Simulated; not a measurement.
# Ti2C (R-3m): a series of runs, part 2 of 2

### 4 Elastic constants, PBEsol

Input file input.yaml:

```yaml
crystal:
  lattice:
    - [1.540698181, 0.8895225095, 4.8137698526]
    - [-1.540698181, 0.8895225095, 4.8137698526]
    - [0.0, -1.7790450191, 4.8137698526]
  atoms:
    - { symbol: Ti, position: [0.75450217, 0.75450217, 0.75450217] }
    - { symbol: Ti, position: [0.24549783, 0.24549783, 0.24549783] }
    - { symbol: C, position: [0.5, 0.5, 0.5] }
kpoints:
  mp_grid: { grid: [8, 8, 8] }
scf:
  occupations: { method: fermi_dirac, width: 0.05 }
hamiltonian:
  xc: pbesol
  pseudopotentials: { kind: all_electron, lapw: { basis_error: 0.002 } }
output:
  forces: true
  stress: true
elastic:
  mode: relaxed_ion
  stencil: two_point
```

Potentials or basis: all-electron LAPW, scalar-relativistic.

Run with:

```
$ dft run input.yaml --threads 2 --pin off --max-ram 8192MiB --backend cpu --events-out ev --progress --plain --runs-dir out
```

Output:

```text
Warning: RAYON_NUM_THREADS=2 ignored (pool sized by the plan → 2); use --threads N
LAPW: plane waves up to 9.080 Å⁻¹, error target 2.0e-3 eV per atom; small_component_spin mean_spin; C in spheres of 0.893 Å, 6 of its electrons in bands, Dirac shells []; Ti in spheres of 1.156 Å, 18 of its electrons in bands, Dirac shells [] (how accurate: hamiltonian.pseudopotentials.lapw.basis_error, Limitations)
Engine: dft, aarch64-unknown-linux-gnu
Pseudopotentials: kind: all_electron
Pseudopotential: Ti, LAPW, valence charge 18, lapw/all_electron/scalar/gaussian/Ti, Koelling and Harmon's equation, gaussian nucleus
Pseudopotential: C, LAPW, valence charge 6, lapw/all_electron/scalar/gaussian/C, Koelling and Harmon's equation, gaussian nucleus
Functional definition: PBEsol
  exchange = pbesol_x
  correlation = pbesol_c
Crystal: 3 atoms, lattice volume = 39.583 Å³
Basis set: ecut = 314.1067919400235 eV, 523 PW (Γ), FFT grids on a1−a3, a2−a3, a3, exchange–correlation at level 2
Bands: 26, of which v1, the nominal top of the filled ones, is band 21 counted from 1 (20 counted from 0)
Symmetry: 12 space group operations
Space group: R-3m (ITA 166), of the structure as read, at distance tolerance 3.4e-5 Å
k-points: 65 of 512
Non-local potential: Ti, projectors of the file, none
Non-local potential: C, projectors of the file, none
Initial density: superposition of atomic densities (chi_scale 0.1, normalization cell, long waves kept (reshape's long-wave potential 0.04 eV rms))
Initial wavefunctions: plane waves of lowest kinetic energy (no species holds an atomic orbital)
Functional: x = pbesol(κ = 0.804, μ = 0.12345679012345678), c = pbesol(β = 0.046)
iter 1 solved again at ethr=2.83e-2 eV; its pass at ethr=1.00e-1 eV (dr2=1.19e1 eV) is discarded
SCF iter   1: F=—  HF=-47453.520771 eV  |F-HF|=—  |Δ(HF+E_count)|=         —  Δρ=1.25e-1  dr2=1.19e1  ethr=2.83e-2  ⟨swp⟩=2.0  Hψ=10536  notcnv=0
preconditioner: auto → Kerker (q_TF=auto, 2.755 Å⁻¹)  [metal: Δε(μ)=0.065 eV  Ē_g=7.492 eV  σ=0.050 eV  W_gap=0.31  n_scr=16 (ndim 8)  ℏωp=20.4 eV  f_vac=0.000  D(μ)=1.59/eV (n_scr^D=16)]
iter 2 solved again at ethr=2.13e-3 eV; its pass at ethr=2.83e-2 eV (dr2=8.94e-1 eV) is discarded
SCF iter   2: F=—  HF=-47450.312118 eV  |F-HF|=—  |Δ(HF+E_count)|=    3.21e0  Δρ=2.74e-2  dr2=8.90e-1  ethr=2.13e-3  ⟨swp⟩=2.0  Hψ=8934  notcnv=0
SCF iter   3: F=—  HF=-47450.116961 eV  |F-HF|=—  |Δ(HF+E_count)|=   1.95e-1  Δρ=2.82e-2  dr2=1.05e0  ethr=2.12e-3  ⟨swp⟩=2.3  Hψ=5023  notcnv=0
SCF iter   4: F=—  HF=-47449.956246 eV  |F-HF|=—  |Δ(HF+E_count)|=         —  Δρ=9.25e-3  dr2=1.13e-1  ethr=2.12e-3  ⟨swp⟩=2.6  Hψ=4994  notcnv=0
the basis was enlarged: its passes take 180.8 KiB over the memory plan, 2 of 2 planned eigensolver slots
SCF iter   5: F=—  HF=-47449.887448 eV  |F-HF|=—  |Δ(HF+E_count)|=   6.88e-2  Δρ=4.43e-3  dr2=1.01e-2  ethr=2.70e-4  ⟨swp⟩=3.0  Hψ=5780  notcnv=0
SCF iter   6: F=—  HF=-47449.883158 eV  |F-HF|=—  |Δ(HF+E_count)|=   4.29e-3  Δρ=1.57e-3  dr2=3.09e-3  ethr=2.40e-5  ⟨swp⟩=3.0  Hψ=5425  notcnv=0
SCF iter   7: F=—  HF=-47449.882229 eV  |F-HF|=—  |Δ(HF+E_count)|=   9.28e-4  Δρ=4.07e-4  dr2=1.44e-4  ethr=7.35e-6  ⟨swp⟩=2.9  Hψ=5209  notcnv=0
SCF iter   8: F=—  HF=-47449.882175 eV  |F-HF|=—  |Δ(HF+E_count)|=   5.45e-5  Δρ=8.49e-5  dr2=2.82e-6  ethr=3.43e-7  ⟨swp⟩=3.0  Hψ=5506  notcnv=0
SCF iter   9: F=—  HF=-47449.882175 eV  |F-HF|=—  |Δ(HF+E_count)|=   6.67e-7  Δρ=4.01e-5  dr2=9.48e-7  ethr=6.72e-9  ⟨swp⟩=3.0  Hψ=5246  notcnv=0
SCF iter  10: F=—  HF=-47449.882175 eV  |F-HF|=—  |Δ(HF+E_count)|=   2.67e-7  Δρ=7.67e-6  dr2=2.94e-8  ethr=2.26e-9  ⟨swp⟩=2.0  Hψ=5108  notcnv=0
SCF iter  11: F=—  HF=-47449.882175 eV  |F-HF|=—  |Δ(HF+E_count)|=   8.60e-9  Δρ=2.52e-6  dr2=4.30e-9  ethr=6.99e-11  ⟨swp⟩=3.0  Hψ=5226  notcnv=0
[... 403 lines left out ...]
  Σ components = -47449.883881   (vs F -47449.883881, Δ=0.00e0)
  Basis errors (estimates in eV, not in F): energy 7.0e-4 per atom: plane waves 6.5e-4 (3.9e-4 summed), levels above the bands 9.9e-22, relativity 1.6e-8, radial functions 5.1e-5, core shells 1.1e-6; eigenvalues (radial functions only) 2.0e-6; not estimated: angular momenta, meshes, grids; target (lapw.basis_error) 2.0e-3; muffin-tin radii C 0.893 Å, Ti 1.156 Å
--- Forces (eV/Å), atoms counted from 1 ---
  atom   1  Ti     0.00000000     0.00000000    -0.00000001
  atom   2  Ti     0.00000000    -0.00000000     0.00000001
  atom   3  C      0.00000000     0.00000000    -0.00000000
  max |Σ_I F_I| component: 3.70e-17 eV/Å
--- Stress (GPa, compression-positive) ---
       -4.249664       0.000000       0.000000
        0.000000      -4.249664      -0.000000
        0.000000      -0.000000      -3.197662
  P = ⅓ Tr σ = -3.8990 GPa (-38.990 kbar)
--- Band table (eV; the first three rows and the last of 65) ---
  k-point 0: bands = ["-424.3254", "-424.3254", "-424.2881", "-424.2881", "-424.2881", "-424.2881", "-249.8604", "-42.9002", "-42.7942", "-19.6002", "-19.0703", "-19.0703", "-19.0204", "-18.9905", "-18.9905", "2.2280", "8.6901", "10.9690", "10.9690", "11.5572", "14.0405", "14.0405", "14.5937", "15.5162", "15.5162", "16.5994"]
  k-point 1: bands = ["-424.3254", "-424.3254", "-424.2881", "-424.2881", "-424.2881", "-424.2881", "-249.8604", "-42.8898", "-42.7915", "-19.5737", "-19.1242", "-19.0828", "-19.0418", "-19.0291", "-19.0013", "2.4416", "8.9731", "10.2828", "11.0217", "12.0228", "13.7796", "14.2066", "14.6918", "15.0107", "15.5697", "16.5648"]
  k-point 2: bands = ["-424.3254", "-424.3254", "-424.2881", "-424.2881", "-424.2881", "-424.2881", "-249.8604", "-42.8629", "-42.7868", "-19.5052", "-19.2468", "-19.1580", "-19.1128", "-19.0664", "-19.0276", "2.9587", "9.5479", "9.6804", "11.0964", "12.1372", "13.1750", "14.2289", "14.6573", "15.1136", "15.8786", "16.4552"]
  k-point 64: bands = ["-424.3254", "-424.3254", "-424.2881", "-424.2881", "-424.2881", "-424.2881", "-249.8604", "-42.8736", "-42.8211", "-19.4304", "-19.1999", "-19.0479", "-19.0479", "-19.0133", "-19.0133", "2.4890", "7.9098", "11.1132", "11.1132", "12.6512", "13.7728", "14.4147", "14.4147", "15.3297", "15.3297", "15.7099"]
--- Elastic constants: 3 strain directions × 2 members + reference (group order 12) ---
  dense FFT box of the reference and of every strained cell: 18×18×30 on a1−a3, a2−a3, a3
  strains applied: 11, 33, 23; error gains: componentwise 1.00 (the most a stress slope's error grows in a printed constant), spectral 1.41 (1 for all six strains in a standard setting)
  reference relaxed by the batch: 5 steps; max|allowed force component| 1.82e-1 eV/Å at the deck's positions, 5.36e-7 at the last accepted step, 1.05e-8 by the solve of record
  largest displacement 9.3e-3 Å; the constants are those of the deck's cell at these positions:
  atoms:
    - { symbol: Ti, position: [0.7551451580432443, 0.7551451580432443, 0.7551451580432442] }
    - { symbol: Ti, position: [0.24485484195675558, 0.24485484195675558, 0.24485484195675555] }
    - { symbol: C, position: [0.49999999999999994, 0.49999999999999994, 0.49999999999999983] }
  C = ∂σ_k/∂η_j (tension-positive GPa; Voigt order 11 22 33 23 13 12):
       306.997     70.716     51.425    -29.114      0.000      0.000
        70.716    306.997     51.425     29.114      0.000      0.000
        52.480     52.480    203.847     -0.000      0.000      0.000
       -29.113     29.113     -0.000     44.070      0.000      0.000
         0.000     -0.000     -0.000     -0.000     44.070    -29.113
         0.000     -0.000     -0.000     -0.000    -29.114    118.140
  reference stress σ⁰ (GPa):      4.250      4.250      3.198      0.000      0.000      0.000
  no Pulay correction (none for the plane-wave cutoff is built on LAPW): the batch's stresses and constants are at fixed plane waves
  C* (energy form; C + prestress term) asymmetry max|C*_kj − C*_jk| = 3.178e-3 GPa — a small one proves nothing (zero by symmetry where the batch's group is 432, −43m or m−3m); a large one is finite-difference/SCF noise where every solve meets its electron count
  moduli (Voigt/Reuss/Hill, GPa): K = 129.68/123.96/126.82   G = 84.14/58.62/71.38   E = 180.31   ν = 0.263
  mechanically stable: yes (min eigenvalue of sym C = 34.00 GPa)
  where every solve meets its electron count the energy-path curvature estimates C_jj along a normal strain and C_jj − ¼(σ⁰_aa + σ⁰_bb) along a shear (ab), closely only under elastic.basis: deformed
  strain η (Voigt 11):  stress-route row diagonal C_11 = 307.00 GPa, energy-path curvature d²(F+E_count)/dδ²/Ω₀ = 306.99 GPa
         δ    σ_11 (GPa)             F (eV)   n_scf  n_hpsi   n_pw
    -2.000e-3       3.6325      -47449.8858281       5   74028    523   relax 4 steps, max|allowed force component| 1.42e-5 eV/Å
     2.000e-3       4.8604      -47449.8816296       5   74206    523   relax 3 steps, max|allowed force component| 7.20e-7 eV/Å
  strain η (Voigt 33):  stress-route row diagonal C_33 = 203.85 GPa, energy-path curvature d²(F+E_count)/dδ²/Ω₀ = 203.85 GPa
         δ    σ_33 (GPa)             F (eV)   n_scf  n_hpsi   n_pw
    -2.000e-3       2.7872      -47449.8853593       5   31804    523   relax 3 steps, max|allowed force component| 1.40e-6 eV/Å
     2.000e-3       3.6026      -47449.8822003       4   26682    523   relax 3 steps, max|allowed force component| 1.84e-6 eV/Å
  strain η (Voigt 23):  stress-route row diagonal C_44 = 44.07 GPa, energy-path curvature d²(F+E_count)/dδ²/Ω₀ = 42.20 GPa
         δ    σ_23 (GPa)             F (eV)   n_scf  n_hpsi   n_pw
    -2.000e-3      -0.0880      -47449.8838597       5   74257    523   relax 3 steps, max|allowed force component| 1.86e-5 eV/Å
     2.000e-3       0.0883      -47449.8838597       4   61638    523   relax 3 steps, max|allowed force component| 4.22e-7 eV/Å
```

elastic_members.tsv:

```text
[... 15 lines left out ...]
3	2.0000000000e-3	4.1914439682e0	4.3069806661e0	3.1967166780e0	8.8284899446e-2	0.0000000000e0	0.0000000000e0	-4.7449883860e4	-4.7449876404e4	4	61638	523	3	4.2153434781e-7	0.0000000000e0	nan	nan	nan	nan	nan	nan	nan	0.0000000000e0
```

Run time: 6.4 min. Hardware: 2 threads of Arm Neoverse V2, shared host; peak memory 0.74 GiB.

Results:

```
Free energy            : -47449.8839 eV
Pressure               : -3.9 GPa
Band gap on the k mesh : none (metal or under the smearing width)
Voigt bulk modulus     : 130 GPa
```

Stress tensor (GPa, compression positive):
```
-4.25  0.00  0.00
 0.00 -4.25  0.00
 0.00  0.00 -3.20
```

Elastic tensor in Voigt notation (GPa, in the Cartesian axes of the cell as first typed):
```
307  71  51 -29   0   0
 71 307  51  29   0   0
 52  52 204   0   0   0
-29  29   0  44   0   0
  0   0   0   0  44 -29
  0   0   0   0 -29 118
```

Caveat: the k mesh is thin for a metal, which can move the energy by tens of meV per atom; a metal's response needs a denser mesh; the cell is more than 3 GPa from zero pressure, which shifts response properties; elastic constants of metals need much finer meshes, so these are rough.

### 5 Overview

| task | potentials or basis | k mesh | cutoff (eV) | basis error allowed | gap on the mesh (eV) | pressure (GPa) | largest force (eV/Å) |
| --- | --- | --- | --- | --- | --- | --- | --- |
| density of states | all-electron PAW datasets made for the crystal | 10 × 10 × 10 | 340 | - | none | -4.7 | 0.19 |
| phonons | all-electron LAPW, scalar-relativistic | 10 × 10 × 10 | 314 | 0.002 eV/atom | none | - | 0.19 |
| elastic constants | all-electron LAPW, scalar-relativistic | 8 × 8 × 8 | 314 | 0.002 eV/atom | none | -3.9 | - |

Alike in all rows: level PBEsol; no spin polarisation; cell as given; smearing fermi-dirac 0.05 eV.

Caveats: a metal's response needs a denser mesh (some runs); the program warned that the printed levels may be off, so bands, gaps and densities of states are rough (some runs); the density of states is complete only up to the lowest level of the last band computed (some runs); the k mesh is thin for a metal, which can move the energy by tens of meV per atom (some runs); the cell is more than 3 GPa from zero pressure, which shifts response properties (some runs); elastic constants of metals need much finer meshes, so these are rough (some runs).

Compare energies only between runs with the same functional and basis.
